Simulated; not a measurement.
This is a relaxation of cell and atoms with the program on BiSb (R3m) from a database structure; the level of theory is PBEsol. The input holds the cell as the database lists it.

```yaml
crystal:
  lattice:
    - [2.226295638, 1.2853523859, 3.97514957]
    - [-2.226295638, 1.2853523859, 3.97514957]
    - [0.0, -2.5707047717, 3.97514957]
  atoms:
    - { symbol: Sb, position: [0.76803116, 0.76803116, 0.76803116] }
    - { symbol: Bi, position: [0.23196749, 0.23196749, 0.23196749] }
kpoints:
  mp_grid: { grid: [6, 6, 6] }
hamiltonian:
  xc: pbesol
scf:
  occupations: { method: fermi_dirac, width: 0.03 }
relax:
  f_tol: 0.01
  cell: {}
  max_steps: 120
```

The trajectory has 6 recorded frames, each with positions in Å and forces in eV/Å. The last, and any step after a large change of cell, is solved on a basis re-selected at its cell; pressure is positive in compression.

Step 1: energy 0.0 meV/atom from step 1, largest force component 0.004 eV/Å, pressure -1.59 GPa
```xyz
2
Lattice="2.2263 1.2854 3.9752 -2.2263 1.2854 3.9752 0.0000 -2.5707 3.9752" Properties=species:S:1:pos:R:3:forces:R:3 pbc="T T T"
Sb    0.0000    0.0000    9.1591    0.0000    0.0000    0.0038
Bi    0.0000    0.0000    2.7663    0.0000    0.0000   -0.0038
```

Step 2: energy -6.8 meV/atom from step 1, largest force component 0.164 eV/Å, pressure +0.77 GPa
```xyz
2
Lattice="2.1936 1.2665 3.8871 -2.1936 1.2665 3.8871 0.0000 -2.5330 3.8871" Properties=species:S:1:pos:R:3:forces:R:3 pbc="T T T"
Sb    0.0000    0.0000    8.9462    0.0000    0.0000   -0.1643
Bi    0.0000    0.0000    2.7150    0.0000    0.0000    0.1643
```

Task: How does the relaxation go on, and where does it end?

Result:
Step 3: energy -9.1 meV/atom from step 1, largest force component 0.043 eV/Å, pressure +0.07 GPa
```xyz
2
Lattice="2.2058 1.2735 3.8726 -2.2058 1.2735 3.8726 0.0000 -2.5471 3.8726" Properties=species:S:1:pos:R:3:forces:R:3 pbc="T T T"
Sb    0.0000    0.0000    8.9033    0.0000    0.0000   -0.0426
Bi    0.0000    0.0000    2.7144    0.0000    0.0000    0.0426
```

Step 4: energy -9.8 meV/atom from step 1, largest force component 0.010 eV/Å, pressure -0.03 GPa
```xyz
2
Lattice="2.2146 1.2786 3.8332 -2.2146 1.2786 3.8332 0.0000 -2.5572 3.8332" Properties=species:S:1:pos:R:3:forces:R:3 pbc="T T T"
Sb    0.0000    0.0000    8.8066    0.0000    0.0000   -0.0103
Bi    0.0000    0.0000    2.6931    0.0000    0.0000    0.0103
```

Step 5: energy -9.8 meV/atom from step 1, largest force component 0.002 eV/Å, pressure 0.00 GPa
```xyz
2
Lattice="2.2144 1.2785 3.8279 -2.2144 1.2785 3.8279 0.0000 -2.5570 3.8279" Properties=species:S:1:pos:R:3:forces:R:3 pbc="T T T"
Sb    0.0000    0.0000    8.7920    0.0000    0.0000    0.0023
Bi    0.0000    0.0000    2.6916    0.0000    0.0000   -0.0023
```

Step 6: energy -9.5 meV/atom from step 1, largest force component 0.002 eV/Å, pressure +0.01 GPa
```xyz
2
Lattice="2.2144 1.2785 3.8279 -2.2144 1.2785 3.8279 0.0000 -2.5570 3.8279" Properties=species:S:1:pos:R:3:forces:R:3 pbc="T T T"
Sb    0.0000    0.0000    8.7920    0.0000    0.0000    0.0022
Bi    0.0000    0.0000    2.6916    0.0000    0.0000   -0.0022
```

In 5 steps the volume changed by -4.7 %; between the first SCF and the last, each on a basis chosen for its cell, the energy fell by 9.5 meV an atom. At the end: the symmetry is R3m (No. 160, trigonal); a = 4.429 Å, c = 11.484 Å in the conventional setting, 32.51 Å³ an atom. Sb is surrounded by 6 Bi at 2.99–3.42 Å; Bi is surrounded by 6 Sb at 2.99–3.42 Å.

Command: `dft run input.yaml --threads 2 --pin off --max-ram 29491MiB --backend cpu --events-out ev --progress --plain --runs-dir out`. It took 11 s on 2 threads of AMD EPYC 7R13 Processor (Zen 3), on a shared host, load about 1.5 per core; peak host memory 0.42 GiB.

Spin-unpolarised throughout; all numbers are computed.
